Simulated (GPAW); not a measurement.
A run of GPAW 26.7.0:

run.py

```python
from ase.dft.bandgap import bandgap
from ase.io import read, write
from ase.units import GPa
from gpaw import GPAW, PW, setup_paths

setup_paths.insert(0, '.')

atoms = read('BiClO.xyz')

calc = GPAW(mode=PW(800),
            xc='PBE',
            kpts={'size': (4, 4, 3), 'gamma': True},
            occupations={'name': 'fermi-dirac', 'width': 0.05},
            nbands=45,
            convergence={'density': 1e-05, 'energy': 1e-05},
            maxiter=150,
            txt='gpaw.txt')
atoms.calc = calc
energy = atoms.get_potential_energy()
forces = atoms.get_forces()
stress = atoms.get_stress()
calc.write('gs.gpw')
write('result.traj', atoms)
print(f'Energy: {energy:.6f} eV')
print('Forces (eV/A):')
print(forces.round(4))
print('Stress (GPa):', (stress / GPa).round(3))
print('Fermi level:', round(calc.get_fermi_level(), 4), 'eV')
print(f'Gap: {bandgap(calc)[0]:.4f} eV, direct: {bandgap(calc, direct=True)[0]:.4f} eV')

path = atoms.cell.bandpath('GXMGZRAZ,XR,MA', npoints=60, eps=1e-4)
bs_calc = calc.fixed_density(kpts=path, symmetry='off', nbands=69,
                             convergence={'bands': 'CBM+6.0', 'eigenstates': 1e-6}, txt='bands.txt')
bs = bs_calc.band_structure()
bs.write('bs.json')
print(f'Gap on the path: {bandgap(bs_calc)[0]:.4f} eV')
```

Contents of BiClO.xyz:

```xyz
6
Lattice="3.8855100000 0.0000000000 0.0000000000 0.0000000000 3.8855100000 0.0000000000 0.0000000000 0.0000000000 7.3489000000" Properties=species:S:1:pos:R:3 pbc="T T T"
Bi     0.0000000000      1.9427550000      4.9308179440
Bi     1.9427550000      0.0000000000      2.4180820560
Cl     1.9427550000      0.0000000000      6.2671419200
Cl     0.0000000000      1.9427550000      1.0817580800
O      1.9427550000      1.9427550000      3.6744500000
O      0.0000000000      0.0000000000      3.6744500000
```

Potentials or basis: PAW data sets generated in the run's folder for this functional, pw.

Command:

```console
$ gpaw-setup -f PBE Bi Cl O
$ OMP_NUM_THREADS=1 python run.py
```

Hardware: 1 thread of AMD EPYC 7B13 (Zen 3), with other jobs on the host.

Question: How long does it take, and how much memory?

Answer: It took 3.2 min on 1 thread of AMD EPYC 7B13 (Zen 3), with other jobs on the host, peak memory 0.8 GiB. Counts: scf iterations 17, plane waves 5728, bands 45, k points 12.
